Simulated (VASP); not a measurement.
# KHO (P2_1/c) in VASP: single point with LDA

Aim: the single point of KHO with LDA.

All numbers are computed with VASP 6.6.1; they aren't measurements. Logs are shortened: lines on timing, memory, paths and dates and some standing lists are left out, and cuts for length are marked.

### 1 The structure

The structure is monoclinic, space group P2_1/c (No. 14). The conventional cell has a = 5.990 Å, b = 4.000 Å, c = 8.039 Å, α = 90.00°, β = 113.95°, γ = 90.00°. Around K (site symmetry 1) lie 5 O at 2.58 to 2.92 Å and 3 H at 2.65 to 2.94 Å. Around H (site symmetry 1) lie 1 O at 1.05 Å. O (site symmetry 1) is surrounded by 1 H at 1.05 Å.

### 2 Single point, LDA

The input, INCAR:

```
ALGO     = Fast           # electronic algorithm
EDIFF    = 1E-6           # SCF threshold, eV
ENCUT    = 520            # plane-wave cutoff, eV
GGA      = CA             # functional
ISIF     = 2              # what is computed and relaxed
ISMEAR   = -1             # smearing method
LASPH    = T              # aspherical terms in the spheres
LCHARG   = T              # write CHGCAR
LELF     = T              # ELF
LREAL    = F              # projectors in reciprocal space
LVHAR    = T            
LWAVE    = F              # write WAVECAR
NBANDS   = 44             # bands
NELM     = 100            # most SCF steps
PREC     = Accurate       # precision mode
SIGMA    = 0.0119         # smearing width, eV
```

The input, KPOINTS:

```
k-points
0
Gamma
  5 6 4
```

The input, POSCAR:

```
KHO
1.0
    5.9902308300      0.0000000000      0.0000000000
    0.0000000000      4.0002524000      0.0000000000
   -2.7263211800      0.0000000000      7.3465518200
K H O
4 4 4
Direct
    0.7640000000      0.2570000000      0.0590000000
    0.7360000000      0.7570000000      0.4410000000
    0.2360000000      0.7430000000      0.9410000000
    0.2640000000      0.2430000000      0.5590000000
    0.3060000000      0.1390000000      0.2370000000
    0.1940000000      0.6390000000      0.2630000000
    0.6940000000      0.8610000000      0.7630000000
    0.8060000000      0.3610000000      0.7370000000
    0.4450000000      0.2640000000      0.2110000000
    0.0550000000      0.7640000000      0.2890000000
    0.5550000000      0.7360000000      0.7890000000
    0.9450000000      0.2360000000      0.7110000000
```

Potentials or basis: VASP PAW LDA potentials, release 64 (K_sv, H, O).

Launch:

```sh
$ cat potpaw_LDA.64/K_sv/POTCAR potpaw_LDA.64/H/POTCAR potpaw_LDA.64/O/POTCAR > POTCAR
$ mpirun -np 1 vasp_std > vasp.out
```

OUTCAR:

```text
EDIFF = 1E-6
   ENCUT = 520
   GGA = CA
   ISIF = 2
   ISMEAR = -1
   LASPH = T
   LREAL = F
   NELM = 100
   PREC = Accurate

 ion  position               nearest neighbor table
   1  0.764  0.257  0.059-   9 2.58  11 2.81  10 2.83  10 2.87   3 3.55   3 3.61   2 3.65   2 3.65
                             3 3.80
   2  0.736  0.757  0.441-  10 2.58  12 2.81   9 2.83   9 2.87   4 3.55   4 3.61   1 3.65   1 3.65
                             4 3.80
   3  0.236  0.743  0.941-  11 2.58   9 2.81  12 2.83  12 2.87   1 3.55   1 3.61   4 3.65   4 3.65
                             1 3.80
   4  0.264  0.243  0.559-  12 2.58  10 2.81  11 2.83  11 2.87   2 3.55   2 3.61   3 3.65   3 3.65
                             2 3.80
   5  0.306  0.139  0.237-   9 1.05
   6  0.194  0.639  0.263-  10 1.05
   7  0.694  0.861  0.763-  11 1.05
   8  0.806  0.361  0.737-  12 1.05
   9  0.445  0.264  0.211-   5 1.05   1 2.58   3 2.81   2 2.83   2 2.87
  10  0.055  0.764  0.289-   6 1.05   2 2.58   4 2.81   1 2.83   1 2.87
  11  0.555  0.736  0.789-   7 1.05   3 2.58   1 2.81   4 2.83   4 2.87
  12  0.945  0.236  0.711-   8 1.05   4 2.58   2 2.81   3 2.83   3 2.87

  LATTYP: Found a simple monoclinic cell.
 ALAT       =     5.9902308300
 B/A-ratio  =     0.6677960355
 C/A-ratio  =     1.3081485828
 COS(beta)  =    -0.3479175885

  Lattice vectors:

 A1 = (   5.9902308300,   0.0000000000,   0.0000000000)
 A2 = (   0.0000000000,   4.0002524000,   0.0000000000)
 A3 = (  -2.7263211800,   0.0000000000,   7.3465518200)

Analysis of symmetry for initial positions (statically):
=====================================================================
 Subroutine PRICEL returns:
 Original cell was already a primitive cell.

 Routine SETGRP: Setting up the symmetry group for a
 simple monoclinic supercell.

 Subroutine GETGRP returns: Found  4 space group operations
 (whereof  2 operations were pure point group operations)
 out of a pool of  4 trial point group operations.

The static configuration has the point symmetry S_2 .
 The point group associated with its full space group is C_2h.

Analysis of symmetry for dynamics (positions and initial velocities):
=====================================================================
 Subroutine PRICEL returns:
 Original cell was already a primitive cell.

 Routine SETGRP: Setting up the symmetry group for a
 simple monoclinic supercell.

 Subroutine GETGRP returns: Found  4 space group operations
 (whereof  2 operations were pure point group operations)
 out of a pool of  4 trial point group operations.

The dynamic configuration has the point symmetry S_2 .
 The point group associated with its full space group is C_2h.

 Subroutine INISYM returns: Found  4 space group operations
 (whereof  2 operations are pure point group operations),
 and found     1 'primitive' translations

----------------------------------------------------------------------------------------

                                     Primitive cell

  volume of cell :     176.0413

  direct lattice vectors                    reciprocal lattice vectors
     5.990230830  0.000000000  0.000000000     0.166938475  0.000000000  0.061951227
     0.000000000  4.000252400  0.000000000     0.000000000  0.249984226  0.000000000
    -2.726321180  0.000000000  7.346551820     0.000000000  0.000000000  0.136118280

  length of vectors
     5.990230830  4.000252400  7.836111971     0.178062935  0.249984226  0.136118280

  position of ions in fractional coordinates (direct lattice)
     0.764000000  0.257000000  0.059000000
     0.736000000  0.757000000  0.441000000
     0.236000000  0.743000000  0.941000000
     0.264000000  0.243000000  0.559000000
     0.306000000  0.139000000  0.237000000
     0.194000000  0.639000000  0.263000000
     0.694000000  0.861000000  0.763000000
     0.806000000  0.361000000  0.737000000
     0.445000000  0.264000000  0.211000000
     0.055000000  0.764000000  0.289000000
     0.555000000  0.736000000  0.789000000
     0.945000000  0.236000000  0.711000000

  ion indices of the primitive-cell ions
   primitive index   ion index
                 1           1
                 2           2
                 3           3
                 4           4
                 5           5
                 6           6
                 7           7
                 8           8
                 9           9
                10          10
                11          11
                12          12

----------------------------------------------------------------------------------------

 KPOINTS: k-points

Automatic generation of k-mesh.
 Grid dimensions read from file:
 generate k-points for:    5    6    4

 Generating k-lattice:

  Cartesian coordinates                     Fractional coordinates (reciprocal lattice)
     0.033387695  0.000000000  0.012390245     0.200000000  0.000000000 -0.000000000
     0.000000000  0.041664038  0.000000000     0.000000000  0.166666667  0.000000000
     0.000000000  0.000000000  0.034029570     0.000000000  0.000000000  0.250000000

  Length of vectors
     0.035612587  0.041664038  0.034029570

  Shift w.r.t. Gamma in fractional coordinates (k-lattice)
     0.000000000  0.000000000  0.000000000

 Subroutine IBZKPT returns following result:
 ===========================================

 Found     44 irreducible k-points:

 Following reciprocal coordinates:
            Coordinates               Weight
  0.000000  0.000000  0.000000      1.000000
  0.200000  0.000000  0.000000      2.000000
  0.400000  0.000000  0.000000      2.000000
  0.000000  0.166667  0.000000      2.000000
  0.200000  0.166667  0.000000      4.000000
  0.400000  0.166667  0.000000      4.000000
[... 16 lines left out ...]
  0.000000  0.333333  0.250000      4.000000
  0.200000  0.333333  0.250000      4.000000
 [... further k-points ...]
   k-points           NKPTS =     44   k-points in BZ     NKDIM =     44   number of bands    NBANDS=     44
   number of dos      NEDOS =    301   number of ions     NIONS =     12
   total plane-waves  NPLWV =  86400
   dimension x,y,z NGX =    48 NGY =   30 NGZ =   60
   dimension x,y,z NGXF=    96 NGYF=   60 NGZF=  120
   ions per type =               4   4   4
   NGX,Y,Z   is equivalent  to a cutoff of  13.32, 12.47, 12.73 a.u.
   NGXF,Y,Z  is equivalent  to a cutoff of  26.64, 24.94, 25.46 a.u.
 SYSTEM =  unknown system
   PREC   = accura    normal or accurate (medium, high low for compatibility)
   ISTART =      0    job   : 0-new  1-cont  2-samecut
   ICHARG =      2    charge: 1-file 2-atom 10-const
   ISPIN  =      1    spin polarized calculation?
   LNONCOLLINEAR =      F non collinear calculations
   LSORBIT =      F    spin-orbit coupling
   LASPH  =      T    aspherical Exc in radial PAW
   ENCUT  =  520.0 eV  38.22 Ry    6.18 a.u.  11.14  7.44 14.57*2*pi/ulx,y,z
   NELM   =    100;   NELMIN=  2; NELMDL= -5     # of ELM steps
   EDIFF  = 0.1E-05   stopping-criterion for ELM
   LREAL  =      F    real-space projection
[... 7 lines left out ...]
   TEBEG  =    0.0;   TEEND  =   0.0 temperature during run
   PSTRESS=    0.0 pullay stress
   NELECT =      64.0000    total number of electrons
   NUPDOWN=      -1.0000    fix difference up-down
   EMIN   =  10.00;   EMAX   =-10.00  energy-range for DOS
   EFERMI =   0.00;   METHOD = LEGACY
   ISMEAR =    -1;   SIGMA  =   0.01  broadening in eV -4-tet -1-fermi 0-gaus
   EFERMI_NEDOS =   21; number of points for ismear=-14 and -15
   IALGO  =     68    algorithm
   IMIX   =      4    mixing-type and parameters
     AMIX     =   0.40;   BMIX     =  1.00
     AMIX_MAG =   1.60;   BMIX_MAG =  1.00
  volume/ion in A,a.u.               =      14.67        99.00
  Fermi-wavevector in a.u.,A,eV,Ry     =   1.168414  2.207982 18.574547  1.365191
  Thomas-Fermi vector in A             =   2.304901
   LORBIT       =      0    0 simple, 1 ext, 2 COOP (PROOUT), +10 PAW based schemes
   GGA     = CA    functional components
   LHFCALC =     F    Hartree Fock is set to
   AEXX    =    0.0000 exact exchange contribution
   IVDW    =     0    specifies the selected vdW correction
   LEPSILON=     F    determine dielectric tensor
   LRPA    =     F    only Hartree local field effects (RPA)
 non-spin polarized calculation
 RMM-DIIS sequential band-by-band and
  energy-cutoff  :      520.00
  volume of cell :      176.04
 maximum number of plane-waves:      4765
 NGX is ok and might be reduce to    48
   NGX = 23   NGY = 15   NGZ = 29

 number of electron      64.0000003 magnetization

 Free energy of the ion-electron system (eV)
  ---------------------------------------------------
  ext. energy  EPLUGINS =         0.00000000
  ---------------------------------------------------
  free energy    TOTEN  =       -57.45851768 eV

  energy without entropy =      -57.45851768  energy(sigma->0) =      -57.45851768

 E-fermi :  -1.0166     XC(G=0):  -9.0235

 val. band max:       -1.3789975983   @ k =   0.0000   0.0000   0.0000
 cond. band min:       1.8419834370   @ k =   0.0000   0.0000   0.0000
 fundamental gap:      3.2209810353
 Fermi energy:        -1.0166431795

 k-point     1 :       0.0000    0.0000    0.0000
  band No.  band energies     occupation
      1     -28.9842      2.00000
      2     -28.9293      2.00000
      3     -28.9003      2.00000
      4     -28.8763      2.00000
      5     -17.6710      2.00000
      6     -17.5555      2.00000
[... 36 lines left out ...]
     43       7.5983      0.00000
     44       7.9847      0.00000
[... 1040 lines left out ...]
      4     -28.8921      2.00000
      5     -17.5175      2.00000
      6     -17.4823      2.00000
[... 36 lines left out ...]
     43       7.4122      0.00000
     44       7.6692      0.00000

 [... further k-points ...]

------------------------ aborting loop because EDIFF is reached ----------------------------------------

  FORCE on cell =-STRESS in cart. coord.  units (eV):
  Direction    XX          YY          ZZ          XY          YZ          ZX
  --------------------------------------------------------------------------------------
  -------------------------------------------------------------------------------------
  Total      -10.6857617     -6.9507037     -3.7312693      0.0000000      0.0000000      1.2249886
  in kB      -97.2526781    -63.2593691    -33.9588272      0.0000000      0.0000000     11.1487998
  external PRESSURE =     -64.8236248 kB  Pullay stress =       0.0000000 kB

 VOLUME and BASIS-vectors are now :
 -----------------------------------------------------------------------------
  energy-cutoff  :      520.00
  volume of cell :      176.04
      direct lattice vectors                 reciprocal lattice vectors
     5.990230830  0.000000000  0.000000000     0.166938475  0.000000000  0.061951227
     0.000000000  4.000252400  0.000000000     0.000000000  0.249984226  0.000000000
    -2.726321180  0.000000000  7.346551820     0.000000000  0.000000000  0.136118280

 POSITION                                       TOTAL-FORCE (eV/Angst)
 -----------------------------------------------------------------------------------
      4.41568      1.02806      0.43345         0.082446     -0.028332      0.078239
      3.20650      3.02819      3.23983        -0.082446     -0.028332     -0.078239
     -1.15177      2.97219      6.91311        -0.082446      0.028332     -0.078239
      0.05741      0.97206      4.10672         0.082446      0.028332      0.078239
      1.18687      0.55604      1.74113         1.880260      0.937239     -0.445258
      0.44508      2.55616      1.93214        -1.880260      0.937239      0.445258
      2.07704      3.44422      5.60542        -1.880260     -0.937239      0.445258
      2.81883      1.44409      5.41441         1.880260     -0.937239     -0.445258
      2.09040      1.05607      1.55012        -2.116430     -0.911995      0.509662
     -0.45844      3.05619      2.12315         2.116430     -0.911995     -0.509662
      1.17351      2.94419      5.79643         2.116430      0.911995     -0.509662
      3.72235      0.94406      5.22340        -2.116430      0.911995      0.509662
 -----------------------------------------------------------------------------------
    total drift:                               -0.000000      0.000000     -0.000000

  FREE ENERGIE OF THE ION-ELECTRON SYSTEM (eV)
  ---------------------------------------------------
  free  energy   TOTEN  =       -57.4585176792 eV

  energy  without entropy=      -57.4585176792  energy(sigma->0) =      -57.45851768
```

It took 11 min on 1 thread of Intel Xeon Platinum 8488C (Sapphire Rapids), shared host; peak memory 0.38 GiB.

Results:

- Free energy: -57.4585 eV
- Pressure: -6.5 GPa
- Largest force: 2.360 eV/Å
- Band gap on the k mesh: 3.22 eV, direct

Forces in eV/Å, atoms in the order of the input:
```
K    0.082 -0.028  0.078
K   -0.082 -0.028 -0.078
K   -0.082  0.028 -0.078
K    0.082  0.028  0.078
H    1.880  0.937 -0.445
H   -1.880  0.937  0.445
H   -1.880 -0.937  0.445
H    1.880 -0.937 -0.445
O   -2.116 -0.912  0.510
O    2.116 -0.912 -0.510
O    2.116  0.912 -0.510
O   -2.116  0.912  0.510
```

Caveat: an odd mesh through Γ misses points on the zone boundary, where band edges often lie; forces of over 1 eV/Å show positions far from the minimum, so gaps and moduli don't describe the material at rest.
